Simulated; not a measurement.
**Bi2O3: a line through an energy map**

The task here is to estimate one member of a computed series from the others.

Program: an electronic-structure code. Level of theory: DFT PBEsol, scalar-relativistic, plane waves, PAW. These are calculated values, not measurements.

17 further runs of the same task are left out: 17 set aside as unsound or not needed.

**The system as given**

It takes space group P-3m1 (No. 164, trigonal). The conventional cell has a = 3.848 Å, b = 3.848 Å, c = 5.909 Å, α = 90.00°, β = 90.00°, γ = 120.00°. Bi (site symmetry 3m) is surrounded by 7 O at 2.30 to 2.64 Å. Around O (site symmetry 3m) lie 4 Bi at 2.30 to 2.34 Å. Around O (site symmetry -3m) lie 6 Bi at 2.64 Å.

As a file:

```cif
data_structure
_symmetry_space_group_name_H-M 'P-3m1'
_symmetry_Int_Tables_number 164
_cell_length_a 3.8479
_cell_length_b 3.8479
_cell_length_c 5.9092
_cell_angle_alpha 90.000
_cell_angle_beta 90.000
_cell_angle_gamma 120.000
_cell_volume 75.77
loop_
_atom_site_label
_atom_site_type_symbol
_atom_site_symmetry_multiplicity
_atom_site_Wyckoff_symbol
_atom_site_fract_x
_atom_site_fract_y
_atom_site_fract_z
_atom_site_occupancy
Bi1 Bi 2 d 0.66667 0.33333 0.75754 1
O1 O 2 d 0.66667 0.33333 0.36814 1
O2 O 1 a 0.00000 0.00000 0.00000 1
```

It goes back to an entry of the Materials Project, which need not be the stable form.

It is the result of an earlier relaxation at this level (volume 15.15 Å³/atom; gap on the mesh: 1.16 eV).

**Plan of the line**

The energy is mapped over volume and the cell's shape.

- volume per atom: 7 values from 13.94 to 16.37 Å³
- c/a of the conventional cell: 7 values from 1.417 to 1.664

Relaxed at each point: the atoms inside the fixed cell. Energies count from the relaxed crystal. Points are written as (first, second).

Set-up of the first run:

The input, input.yaml:

```yaml
crystal:
  lattice:
    - [3.8437695399, 0.0, 0.0]
    - [-1.92188477, 3.3288020678, 0.0]
    - [0.0, 0.0, 5.4481589458]
  atoms:
    - { symbol: Bi, position: [0.6666666667, 0.3333333333, 0.7575423794] }
    - { symbol: Bi, position: [0.3333333333, 0.6666666667, 0.2424576206] }
    - { symbol: O, position: [0.6666666667, 0.3333333333, 0.3681366921] }
    - { symbol: O, position: [0.3333333333, 0.6666666667, 0.6318633079] }
    - { symbol: O, position: [0.0, 0.0, 0.0] }
basis:
  ecutwfc: 520.0
kpoints:
  mp_grid: { grid: [9, 9, 6] }
hamiltonian:
  xc: pbesol
scf:
  occupations: { method: gaussian, width: 0.05 }
output:
  forces: true
  stress: true
  eigenvalues: true
relax:
  adjacent_minimum: "off"
  f_tol: 0.01
  max_steps: 30
```

The run is started by

```sh
dft run input.yaml --threads 1 --pin off --max-ram 2048MiB --backend cpu --events-out ev --progress --plain --runs-dir out
```

Among the steps run: Grid point (13.94 Å³, 1.417); Point (14.35 Å³, 1.417); Grid point (14.75 Å³, 1.417); Grid point (15.56 Å³, 1.417); The run at (15.96 Å³, 1.417); Point (16.37 Å³, 1.417).

One table of the session follows, with a row left open; its other results are not shown here.

```
volume per atom (Å³)  energy (meV/atom)  slope (meV/atom per Å³)  pressure (GPa)  band gap on the k-mesh (eV)
               13.94               47.8                      −70            11.3                        1.118
               14.35               25.6                      −40             6.5                        1.116
               14.75               14.7                      −14             2.3                        1.107
               15.15               13.5                        8            −1.2                        1.098
               15.56               20.5                       27            −4.3                        1.088
               15.96                  ?                        ?               ?                            ?
               16.37               54.7                       56            −9.0                        1.063
```

**Question.** Estimate the row for volume per atom (Å³) = 15.96.

Worked estimate for «energy (meV/atom)». A straight line through the neighbours (15.56, 20.5) and (16.37, 54.7) gives 20.5 + (54.7 − 20.5) × (15.96 − 15.56) / (16.37 − 15.56) = 37.4; a parabola fitted to 3 rows on both sides gives 34.0.

**Answer.** energy (meV/atom): 34.6; slope (meV/atom per Å³): 43; pressure (GPa): −6.8; band gap on the k-mesh (eV): 1.077. In «energy (meV/atom)» the line misses by +2.8 and the parabola by -0.6.

Energies count from the relaxed crystal. Rows without a step come from runs not printed here or follow by symmetry. Slopes come from the forces (and the stress, where the cell changes), not from differences of energies.

In words: The lowest point of the line is at 15.15 Å³, 13.5 meV/atom from the zero. A fit to energies and slopes at the lowest point and its two neighbours puts the minimum at 15.005 Å³, with a curvature of about 53 meV/atom per (Å³)². V·d²E/dV² there is about 130 GPa, a bulk modulus under this line's constraint. The highest point computed, at 16.37 Å³, lies 41.3 meV/atom above the lowest. This is one cut through a surface in two coordinates; the map's lowest point lies off it. Spin-orbit coupling is left out, which matters for the bands of Bi.

Limits of these values: Such gaps usually fall short of the measured ones; spin-orbit coupling, left out here, narrows gaps with Bi, so the two errors partly cancel. Warnings in the runs' records: stress scf threshold loose.

Run times: 8 timed runs behind this (inputs of 5 atoms) took 19 s to 18 min of wall time each (median 25 s), on one thread of Intel Xeon 6975P-C (Granite Rapids). Among them: PBEsol relaxation (6 runs), 19 to 28 s each; PBEsol cell relaxation, 35 s. Each time covers all that its run computed. The hosts were shared, and the program was a development build.
